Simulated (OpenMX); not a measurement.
Crystal: BiO.

```
CELL_PARAMETERS angstrom
1.99990 1.15464 3.12233
-1.99990 1.15464 3.12233
0.00000 -2.30928 3.12233
ATOMIC_POSITIONS crystal
Bi 0.00727 0.00727 0.00727
O 0.26773 0.26773 0.26773
```

The cell comes from a database or a generator and needn't be the stable form of this composition.

Base run:

| Property | Result |
| --- | --- |
| Program | OpenMX 3.8.5 |
| Functional | PBE |
| Potentials or basis | OpenMX 2013 PBE set, Bi8.0-s3p2d2, O6.0-s2p2, grid cutoff 500 Ry |
| k mesh | 7 × 7 × 7 |
| Occupations | fermi-dirac, width 0.05 eV |
| Spin | no spin polarisation |

Its results: pressure 5.6 GPa; largest force 0.035 eV/Å.

Task: The run is repeated on the same cell with these changes: potentials or basis from OpenMX 2013 PBE set, Bi8.0-s3p2d2, O6.0-s2p2, grid cutoff 500 Ry to OpenMX 2013 PBE set, Bi8.0-s3p2d2f2, O6.0-s3p2d2, grid cutoff 500 Ry. What comes out?

Result: Pressure 1.8 GPa; largest force 0.018 eV/Å.

Caveats: the basis of atomic orbitals isn't converged, which shifts pressures, moduli and gaps; an odd number of electrons without spin polarisation forces a metal; a magnetic or distorted state may lie lower.

Of two timed runs behind this (PBE band structure; inputs of 2 atoms), the shorter took 54 s of wall time and the longer 2.4 min, on one thread of Arm Neoverse V2. Launch command: `openmx BiO.dat -nt 1 > BiO.std`. The hosts were shared, so the times are rough.
